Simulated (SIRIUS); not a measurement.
# Nb (Im-3m) in SIRIUS: reference runs

Reference runs on Nb: the cell as given and a disturbed copy, then over a range of volumes.

Program: SIRIUS 7.10.0. These are calculated values, not measurements. Logs are shortened: lines on timing, memory, paths and dates and some standing lists are left out, and cuts for length are marked. The log counts tension as positive stress, the text compression.

**The experiment to reproduce.**

“Pressure effects on the electronic structure and superconductivity of (TaNb)0.67(HfZrTi)0.33 high entropy alloy”, 2019, arxiv:1910.08312 quotes, for a bulk crystal of Nb: bulk modulus 169 GPa.

The runs below are set against these values where they give the same quantity.

**1. Starting point**

The structure is cubic, space group Im-3m (No. 229). Conventional cell: a = 3.328 Å, b = 3.328 Å, c = 3.328 Å, α = 90.00°, β = 90.00°, γ = 90.00°. Nb (site symmetry m-3m) is surrounded by 8 Nb at 2.88 Å.

**2. Single point, PBE**

Input file sirius.json:

```json
{
  "control": {
    "processing_unit": "cpu",
    "verbosity": 2,
    "num_bands_to_print": 13,
    "print_forces": true,
    "print_stress": true
  },
  "parameters": {
    "electronic_structure_method": "pseudopotential",
    "xc_functionals": ["XC_GGA_X_PBE", "XC_GGA_C_PBE"],
    "gk_cutoff": 9.1,
    "pw_cutoff": 18.2,
    "ngridk": [11, 11, 11],
    "shiftk": [0, 0, 0],
    "smearing": "fermi_dirac",
    "smearing_width": 0.0018374661,
    "num_bands": 13,
    "num_mag_dims": 0,
    "num_dft_iter": 100,
    "energy_tol": 1e-08,
    "density_tol": 1e-06
  },
  "iterative_solver": {
    "type": "davidson",
    "min_tolerance": 1e-09,
    "tolerance_scale": [0.1, 0.25]
  },
  "mixer": {
    "type": "anderson",
    "beta": 0.7,
    "max_history": 8
  },
  "settings": {
    "tol_ne": 1e-10,
    "pseudo_grid_cutoff": 6.5
  },
  "unit_cell": {
    "lattice_vectors": [
      [-3.144409785071, 3.144409785071, 3.144409785071],
      [3.144409785071, -3.144409785071, 3.144409785071],
      [3.144409785071, 3.144409785071, -3.144409785071]
    ],
    "atom_coordinate_units": "lattice",
    "atom_types": ["Nb"],
    "atom_files": {
      "Nb": "Nb.json"
    },
    "atoms": {
      "Nb": [
        [0.0, 0.0, 0.0]
      ]
    }
  }
}
```

Potentials or basis: PseudoDojo 0.4.1 PBE standard (scalar relativistic).

Started as:

```bash
upf_to_json Nb.upf
OMP_NUM_THREADS=1 sirius.scf --input=sirius.json --output=out.json --task=0
```

What it wrote:

```text
[info] SIRIUS version : 7.10.0
[info] number of MPI ranks           : 1
[info] MPI grid                      : 1 1
[info] maximum number of OMP threads : 1
[fft] FFT context for density and potential
[fft] =====================================
[fft]   comm size                             : 1
[fft]   plane wave cutoff                     : 18.2
[fft]   grid size                             : 36 36 36   total : 46656
[fft]   grid limits                           : -17 18   -17 18   -17 18
[fft]   number of G-vectors within the cutoff : 6312
[fft]   local number of G-vectors             : 6312
[fft]   number of G-shells                    : 350
[fft] FFT context for coarse grid
[fft] =====================================
[fft]   comm size                             : 1
[fft]   plane wave cutoff                     : 18.2
[fft]   grid size                             : 36 36 36   total : 46656
[fft]   grid limits                           : -17 18   -17 18   -17 18
[fft]   number of G-vectors within the cutoff : 6312
[fft]   local number of G-vectors             : 6312
[fft]   number of G-shells                    : 350
[unit cell] lattice vectors
[unit cell]   a1 :      -3.1444097851      3.1444097851      3.1444097851
[unit cell]   a2 :       3.1444097851     -3.1444097851      3.1444097851
[unit cell]   a3 :       3.1444097851      3.1444097851     -3.1444097851
[unit cell] reciprocal lattice vectors
[unit cell]   b1 :      -0.0000000000      0.9991040826      0.9991040826
[unit cell]   b2 :       0.9991040826     -0.0000000000      0.9991040826
[unit cell]   b3 :       0.9991040826      0.9991040826     -0.0000000000
[unit cell] unit cell volume :       124.35905368 [a.u.^3]
[unit cell] 1/sqrt(omega)    :         0.08967292
[unit cell] MT volume        :         0.00000000 ( 0.00%)
[unit cell] IT volume        :       124.35905368 (100.00%)
[unit cell] number of atom types : 1
[unit cell] type id : 0 symbol : Nb mt_radius :  16.790000 num_atoms : 1
[unit cell] total number of atoms : 1
[unit cell] number of symmetry classes : 1
[unit cell] number of PAW atoms : 0
[unit cell] atom id  type id  class id             position                      vector_field
[unit cell] ------------------------------------------------------------------------------------------
[unit cell]      0        0        0      0.00000   0.00000   0.00000      0.00000   0.00000   0.00000
[unit cell] atom id         position (Cartesian, a.u.)
[unit cell] ---------------------------------------------
[unit cell]      0       0.000000    0.000000    0.000000
[unit cell] class id : 0 atom id : 0
[unit cell] minimum bond length:     5.446278
[unit cell] total number of pseudo wave-functions: 10
[sym] space group number   : 229
[sym] international symbol : Im-3m
[sym] Hall symbol          : -I 4 2 3
[sym] space group transformation matrix :
[... 267 lines left out ...]
[find] <rho|V^{XC}>                   :      -9.86772893
[find] <rho|E^{XC}>                   :     -13.05553754
[find] <mag|B^{XC}>                   :       0.00000000
[find] <rho|V^{H}>                    :      15.17361276
[find] one-electron contribution      :      -7.91794070 (Ha),     -15.83588139 (Ry)
[find] hartree contribution           :       7.58680638
[find] xc contribution                :     -13.05553754
[find] ewald contribution             :     -48.89871987
[find] PAW contribution               :       0.00000000
[find] smearing (-TS)                 :      -0.00053933
[find] SCF correction                 :       0.00000415
[find] Total energy                   :     -62.28538757 (Ha),    -124.57077514 (Ry)
[find] Free energy (E-TS)             :     -62.28592690 (Ha),    -124.57185380 (Ry)
[find] band gap (eV)                  :       0.00000000
[find] Efermi                         :       0.64232611
[find] iteration : 9, RMS : 4.428026627280e-08, energy difference : -1.704798080482e-09
[find] Hartree energy of density residual : 3.082283518810e-14
[find] bands are converged : true
[find] iterative solver converged : true
[find] converged after 10 SCF iterations!
[find] Charges and magnetic moments
[find] --------------------------------------------------------------------------------
[find] total charge          : 13.000000
[find] Energy
[find] --------------------------------------------------------------------------------
[find] valence_eval_sum               :      -2.61205686
[find] <rho|V^{XC}>                   :      -9.86772893
[find] <rho|E^{XC}>                   :     -13.05553754
[find] <mag|B^{XC}>                   :       0.00000000
[find] <rho|V^{H}>                    :      15.17361276
[find] one-electron contribution      :      -7.91794070 (Ha),     -15.83588139 (Ry)
[find] hartree contribution           :       7.58680638
[find] xc contribution                :     -13.05553754
[find] ewald contribution             :     -48.89871987
[find] PAW contribution               :       0.00000000
[find] smearing (-TS)                 :      -0.00053933
[find] SCF correction                 :       0.00000415
[find] Total energy                   :     -62.28538757 (Ha),    -124.57077514 (Ry)
[find] Free energy (E-TS)             :     -62.28592690 (Ha),    -124.57185380 (Ry)
[find] band gap (eV)                  :       0.00000000
[find] Efermi                         :       0.64232611
[ground_state] === stress tensor components [kbar] ===
[ground_state] === stress_kin ===
[ground_state] -28613.216988    0.000000    0.000000
[ground_state]     0.000000-28613.216988   -0.000000
[ground_state]     0.000000   -0.000000-28613.216988
[ground_state] === stress_har ===
[ground_state] -5982.985402    0.000000    0.000000
[ground_state]     0.000000-5982.985402   -0.000000
[ground_state]     0.000000   -0.000000-5982.985402
[ground_state] === stress_ewald ===
[ground_state] 38561.723136   -0.000000   -0.000000
[ground_state]    -0.00000038561.723136    0.000000
[ground_state]    -0.000000    0.00000038561.723136
[ground_state] === stress_vloc ===
[ground_state] 14098.177712   -0.000000   -0.000000
[ground_state]    -0.00000014098.177712    0.000000
[ground_state]    -0.000000    0.00000014098.177712
[ground_state] === stress_xc ===
[ground_state] -7253.524241    0.000000    0.000000
[ground_state]     0.000000-7253.524241   -0.000000
[ground_state]     0.000000   -0.000000-7253.524241
[ground_state] === stress_core ===
[ground_state] 14908.432828   -0.000000   -0.000000
[ground_state]    -0.00000014908.432828    0.000000
[ground_state]    -0.000000    0.00000014908.432828
[ground_state] === stress_nonloc ===
[ground_state] -25699.625504    0.000000    0.000000
[ground_state]     0.000000-25699.625504   -0.000000
[ground_state]     0.000000   -0.000000-25699.625504
[ground_state] === stress_us_nl ===
[ground_state] -25699.625504    0.000000    0.000000
[ground_state]     0.000000-25699.625504   -0.000000
[ground_state]     0.000000   -0.000000-25699.625504
[ground_state] === stress_total ===
[ground_state]    18.981541   -0.000000    0.000000
[ground_state]    -0.000000   18.981541    0.000000
[ground_state]     0.000000    0.000000   18.981541
[ground_state] ==== total Forces in Ha/bohr =====
[ground_state] atom:    0, force:       0.0000000      0.0000000      0.0000000
[ground_state] ==== ultrasoft contribution from Qij =====
[ground_state] atom:    0, force:       0.0000000      0.0000000      0.0000000
[ground_state] ==== non-local contribution from Beta-projector =====
[ground_state] atom:    0, force:       0.0000000      0.0000000      0.0000000
[ground_state] ==== contribution from local potential =====
[ground_state] atom:    0, force:       0.0000000      0.0000000      0.0000000
[ground_state] ==== contribution from core density =====
[ground_state] atom:    0, force:       0.0000000      0.0000000      0.0000000
[ground_state] ==== Ewald forces from ions =====
[ground_state] atom:    0, force:       0.0000000      0.0000000      0.0000000
[~DFT_ground_state] local op. applied: 16563
[~DFT_ground_state] evp. work count: 5174.87
[~DFT_ground_state] number of iterative solver steps: 1394
```

Run time: 20 s. Hardware: 1 thread of Arm Neoverse V1, shared host; peak memory 0.28 GiB.

What came out:

- Free energy: -1694.8864 eV
- Pressure: -1.9 GPa
- Band gap on the k mesh: none (metal or under the smearing width)

**3. Single point, PBE, 17.32 Å³/atom (volume scaled by 0.94)**

Edit sirius.json of step 2 so:

```diff
@@ -39,6 +39,7 @@
     "lattice_vectors": [
-      [-3.144409785071, 3.144409785071, 3.144409785071],
-      [3.144409785071, -3.144409785071, 3.144409785071],
-      [3.144409785071, 3.144409785071, -3.144409785071]
+      [-0.57735026919, 0.57735026919, 0.57735026919],
+      [0.57735026919, -0.57735026919, 0.57735026919],
+      [0.57735026919, 0.57735026919, -0.57735026919]
     ],
+    "lattice_vectors_scale": 5.3350977906,
     "atom_coordinate_units": "lattice",
```

Potentials or basis: PseudoDojo 0.4.1 PBE standard (scalar relativistic).

Started as:

```bash
upf_to_json Nb.upf
OMP_NUM_THREADS=1 sirius.scf --input=sirius.json --output=out.json --task=0
```

It took 20 s on 1 thread of Arm Neoverse V1, shared host; peak memory 0.27 GiB.

The run converged. Its results:

```
Free energy            : -1694.8618 eV
Pressure               : 9.4 GPa
Band gap on the k mesh : none (metal or under the smearing width)
```

**4. Single point, PBE, 17.69 Å³/atom (volume scaled by 0.96)**

Edit sirius.json of step 3 so:

```diff
@@ -43,3 +43,3 @@
     ],
-    "lattice_vectors_scale": 5.3350977906,
+    "lattice_vectors_scale": 5.3726701396,
     "atom_coordinate_units": "lattice",
```

Started as:

```bash
upf_to_json Nb.upf
OMP_NUM_THREADS=1 sirius.scf --input=sirius.json --output=out.json --task=0
```

Run time: 20 s. Hardware: 1 thread of Arm Neoverse V1, shared host; peak memory 0.27 GiB.

It converged, with:

| Quantity | Value |
| --- | --- |
| Free energy | -1694.8788 eV |
| Pressure | 5.3 GPa |
| Band gap on the k mesh | none (metal or under the smearing width) |

**5. Single point, PBE, 18.06 Å³/atom (volume scaled by 0.98)**

Edit sirius.json of step 4 so:

```diff
@@ -43,3 +43,3 @@
     ],
-    "lattice_vectors_scale": 5.3726701396,
+    "lattice_vectors_scale": 5.409724208,
     "atom_coordinate_units": "lattice",
```

Started as:

```bash
upf_to_json Nb.upf
OMP_NUM_THREADS=1 sirius.scf --input=sirius.json --output=out.json --task=0
```

It took 20 s on 1 thread of Arm Neoverse V1, shared host; peak memory 0.27 GiB.

It converged, with:

```yaml
Free_energy: -1694.8868 eV
Pressure: 1.6 GPa
Band_gap_on_the_k_mesh: none (metal or under the smearing width)
```

**6. Single point, PBE, 18.80 Å³/atom (volume scaled by 1.02)**

Edit sirius.json of step 5 so:

```diff
@@ -43,3 +43,3 @@
     ],
-    "lattice_vectors_scale": 5.409724208,
+    "lattice_vectors_scale": 5.4823466218,
     "atom_coordinate_units": "lattice",
```

Potentials or basis: PseudoDojo 0.4.1 PBE standard (scalar relativistic).

Started as:

```bash
upf_to_json Nb.upf
OMP_NUM_THREADS=1 sirius.scf --input=sirius.json --output=out.json --task=0
```

What it wrote:

```text
[info] SIRIUS version : 7.10.0
[info] number of MPI ranks           : 1
[info] MPI grid                      : 1 1
[info] maximum number of OMP threads : 1
[fft] FFT context for density and potential
[fft] =====================================
[fft]   comm size                             : 1
[fft]   plane wave cutoff                     : 18.2
[fft]   grid size                             : 36 36 36   total : 46656
[fft]   grid limits                           : -17 18   -17 18   -17 18
[fft]   number of G-vectors within the cutoff : 6444
[fft]   local number of G-vectors             : 6444
[fft]   number of G-shells                    : 356
[fft] FFT context for coarse grid
[fft] =====================================
[fft]   comm size                             : 1
[fft]   plane wave cutoff                     : 18.2
[fft]   grid size                             : 36 36 36   total : 46656
[fft]   grid limits                           : -17 18   -17 18   -17 18
[fft]   number of G-vectors within the cutoff : 6444
[fft]   local number of G-vectors             : 6444
[fft]   number of G-shells                    : 356
[unit cell] lattice vectors
[unit cell]   a1 :      -3.1652342979      3.1652342979      3.1652342979
[unit cell]   a2 :       3.1652342979     -3.1652342979      3.1652342979
[unit cell]   a3 :       3.1652342979      3.1652342979     -3.1652342979
[unit cell] reciprocal lattice vectors
[... 330 lines left out ...]
[find] Free energy (E-TS)             :     -62.28563339 (Ha),    -124.57126677 (Ry)
[find] band gap (eV)                  :       0.00000000
[find] Efermi                         :       0.62778559
[ground_state] === stress tensor components [kbar] ===
[ground_state] === stress_kin ===
[ground_state] -28005.153160   -0.000000   -0.000000
[ground_state]    -0.000000-28005.153160    0.000000
[ground_state]    -0.000000    0.000000-28005.153160
[ground_state] === stress_har ===
[ground_state] -5959.726376   -0.000000   -0.000000
[ground_state]    -0.000000-5959.726376    0.000000
[ground_state]    -0.000000    0.000000-5959.726376
[ground_state] === stress_ewald ===
[ground_state] 37556.882589    0.000000    0.000000
[ground_state]     0.00000037556.882589   -0.000000
[ground_state]     0.000000   -0.00000037556.882589
[ground_state] === stress_vloc ===
[ground_state] 14151.354679    0.000000    0.000000
[ground_state]     0.00000014151.354679   -0.000000
[ground_state]     0.000000   -0.00000014151.354679
[ground_state] === stress_xc ===
[ground_state] -7118.585743   -0.000000   -0.000000
[ground_state]    -0.000000-7118.585743    0.000000
[ground_state]    -0.000000    0.000000-7118.585743
[ground_state] === stress_core ===
[ground_state] 14615.271825    0.000000    0.000000
[ground_state]     0.00000014615.271825   -0.000000
[ground_state]     0.000000   -0.00000014615.271825
[ground_state] === stress_nonloc ===
[ground_state] -25189.344839   -0.000000   -0.000000
[ground_state]    -0.000000-25189.344839    0.000000
[ground_state]    -0.000000    0.000000-25189.344839
[ground_state] === stress_us_nl ===
[ground_state] -25189.344839   -0.000000   -0.000000
[ground_state]    -0.000000-25189.344839    0.000000
[ground_state]    -0.000000    0.000000-25189.344839
[ground_state] === stress_total ===
[ground_state]    50.698975   -0.000000    0.000000
[ground_state]    -0.000000   50.698975    0.000000
[ground_state]     0.000000    0.000000   50.698975
[ground_state] ==== total Forces in Ha/bohr =====
[ground_state] atom:    0, force:       0.0000000      0.0000000      0.0000000
[ground_state] ==== ultrasoft contribution from Qij =====
[ground_state] atom:    0, force:       0.0000000      0.0000000      0.0000000
[ground_state] ==== non-local contribution from Beta-projector =====
[ground_state] atom:    0, force:       0.0000000      0.0000000      0.0000000
[ground_state] ==== contribution from local potential =====
[ground_state] atom:    0, force:       0.0000000      0.0000000      0.0000000
[ground_state] ==== contribution from core density =====
[ground_state] atom:    0, force:       0.0000000      0.0000000      0.0000000
[ground_state] ==== Ewald forces from ions =====
[ground_state] atom:    0, force:       0.0000000      0.0000000      0.0000000
[~DFT_ground_state] local op. applied: 16557
[~DFT_ground_state] evp. work count: 5161.15
[~DFT_ground_state] number of iterative solver steps: 1401
```

Wall time 20 s (1 thread of Arm Neoverse V1, shared host); peak memory 0.28 GiB.

What came out:

* Free energy: -1694.8784 eV
* Pressure: -5.1 GPa
* Band gap on the k mesh: none (metal or under the smearing width)

**7. Single point, PBE, 19.17 Å³/atom (volume scaled by 1.04)**

Edit sirius.json of step 6 so:

```diff
@@ -43,3 +43,3 @@
     ],
-    "lattice_vectors_scale": 5.4823466218,
+    "lattice_vectors_scale": 5.5179472726,
     "atom_coordinate_units": "lattice",
```

Started as:

```bash
upf_to_json Nb.upf
OMP_NUM_THREADS=1 sirius.scf --input=sirius.json --output=out.json --task=0
```

Run time: 21 s. Hardware: 1 thread of Arm Neoverse V1, shared host; peak memory 0.28 GiB.

Results (log left out):

| Item | Value |
| --- | --- |
| Free energy | -1694.8635 eV |
| Pressure | -8.0 GPa |
| Band gap on the k mesh | none (metal or under the smearing width) |

**8. Single point, PBE, 19.53 Å³/atom (volume scaled by 1.06)**

Edit sirius.json of step 7 so:

```diff
@@ -43,3 +43,3 @@
     ],
-    "lattice_vectors_scale": 5.5179472726,
+    "lattice_vectors_scale": 5.5530943813,
     "atom_coordinate_units": "lattice",
```

Started as:

```bash
upf_to_json Nb.upf
OMP_NUM_THREADS=1 sirius.scf --input=sirius.json --output=out.json --task=0
```

Run time: 22 s. Hardware: 1 thread of Arm Neoverse V1, shared host; peak memory 0.28 GiB.

Results (log left out):

- Free energy: -1694.8422 eV
- Pressure: -10.6 GPa
- Band gap on the k mesh: none (metal or under the smearing width)

**9. Equation of state, PBE**

Potentials or basis: PseudoDojo 0.4.1 PBE standard (scalar relativistic).

No new run: the results of the series are fitted here.

Results:

```
Equilibrium volume                      : 18.23 Å³/atom
Bulk modulus                            : 171 GPa
Pressure derivative of the bulk modulus : 3.3
```

Energy against volume, from the lowest point:
| volume (Å³/atom) | energy (meV/atom) |
| --- | --- |
| 17.322 | 24.92 |
| 17.691 | 7.95 |
| 18.060 | 0.00 |
| 18.428 | 0.36 |
| 18.797 | 8.34 |
| 19.165 | 23.31 |
| 19.534 | 44.60 |

[end of part 1 of 2]
